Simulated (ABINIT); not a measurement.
Crystal: Ir.

```xyz
1
Lattice="0.0000 1.9156 1.9156 1.9156 0.0000 1.9156 1.9156 1.9156 0.0000" Properties=species:S:1:pos:R:3 pbc="T T T"
Ir    0.0000    0.0000    0.0000
```

Base run:

* Program: ABINIT 10.8.3 (patched build)
* Functional: PBEsol
* Potentials or basis: JTH PAW PBE v2.0
* Cutoff: 463 eV
* k mesh: 12 × 12 × 12
* Occupations: fermi-dirac, width 0.05 eV
* Spin: no spin polarisation

Its results: band gap on the k mesh none (metal or under the smearing width); pressure 0.0 GPa.

After a change of settings the same cell gave: band gap on the k mesh none (metal or under the smearing width); pressure 29.1 GPa. Which change was it?
A. functional from PBEsol to BLYP
B. functional from PBEsol to BP86; spin from no spin polarisation to spin-orbit coupling, no magnetisation
C. functional from PBEsol to r2SCAN; potentials or basis from JTH PAW PBE v2.0 to PseudoDojo NC SR PBE v0.4.1 standard; cutoff from 463 eV to 1116 eV; valence electrons from 15 to 17
D. functional from PBEsol to RPBE; spin from no spin polarisation to spin-orbit coupling, no magnetisation

A.

BLYP binds less tightly than PBEsol, so the same cell stands under more pressure.

Caveats: the PAW data sets were made with another functional, which shifts forces and pressure a little; spin-orbit coupling is left out, which moves the levels of the heavy elements; the pressure on the cell as given is tens of GPa (some runs).

Wall-clock times: BLYP band structure, 18 s; PBEsol band structure, 19 s; RPBE band structure with spin-orbit coupling, 77 s; BP86 band structure with spin-orbit coupling, 88 s; r2SCAN band structure (3 runs), 2 to 11 min each. They ran on one thread of Arm Neoverse V1. Launch command: `abinit run.abi > log 2>&1`. This isn't a like-for-like benchmark. The hosts were shared, so the times are rough.
